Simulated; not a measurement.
The system is YMnO3.

```
Y Mn O
1.0
     3.63011    0.00000    0.00000
    -1.81506    3.14377    0.00000
     0.00000    0.00000   11.35350
Y Mn O
2 2 6
Direct
  0.00000 0.00000 0.50000
  0.00000 0.00000 0.00000
  0.66667 0.33333 0.75000
  0.33333 0.66667 0.25000
  0.66667 0.33333 0.91293
  0.33333 0.66667 0.41293
  0.66667 0.33333 0.58707
  0.33333 0.66667 0.08707
  0.00000 0.00000 0.75000
  0.00000 0.00000 0.25000
```

Measurements of this composition are mostly on another form, of space group No. 185.

Alike in all runs: program unnamed; functional PBEsol; potentials or basis built-in PAW; cutoff 420 eV (not typed: the program's choice for these potentials); k mesh 8 × 8 × 3; occupations fermi-dirac, width 0.05 eV.

The same cell was started in several ways:

| start | free energy over the lowest (meV/atom) | net moment (μB) | site or absolute moments (μB) | gap |
| --- | --- | --- | --- | --- |
| collinear spin, ferromagnetic start of up to 5.5 μB | 0.3 | 8.00 | Y +0.01; Mn +3.11; O +0.03, +0.06 | none (metal or under the smearing width) |
| collinear spin, ferrimagnetic start of up to 4 μB | 0.0 | 0.00 | Y -0.00; Mn +3.11, -3.11; O +0.03, -0.03, +0.06, -0.06 | none (metal or under the smearing width) |
| collinear spin, random start of up to 4.34 μB | 0.0 | 0.00 | Y +0.00; Mn +3.11, -3.11; O +0.03, -0.03, +0.06, -0.06 | none (metal or under the smearing width) |
| collinear spin, antiferromagnetic start of up to 4 μB | 0.0 | 0.00 | Y -0.00; Mn +3.11, -3.11; O +0.03, -0.03, +0.06, -0.06 | none (metal or under the smearing width) |
| no spin polarisation | 402.0 | - | - | none (metal or under the smearing width) |
| collinear spin, ferromagnetic start of up to 4 μB | 0.3 | 8.00 | Y +0.01; Mn +3.11; O +0.03, +0.06 | none (metal or under the smearing width) |

Allowing spin polarisation gains 402 meV/atom. A still lower state may exist.

Caveats: semilocal functionals often make such compounds metallic where correlation or magnetic order opens a gap, which also shifts bond lengths; the starting moments weren't kept (some runs).

Cost: 6 timed runs behind this (PBEsol single point; inputs of 10 atoms) needed 3.4 to 21 s of wall time each (median 11 s), on 4 threads of Arm Neoverse V2. Launch command: `dft run input.yaml --threads 4 --pin off --max-ram 11264MiB --backend cpu --events-out ev --progress --plain --runs-dir out`. The hosts were shared, so the times are rough. The program was a development build.
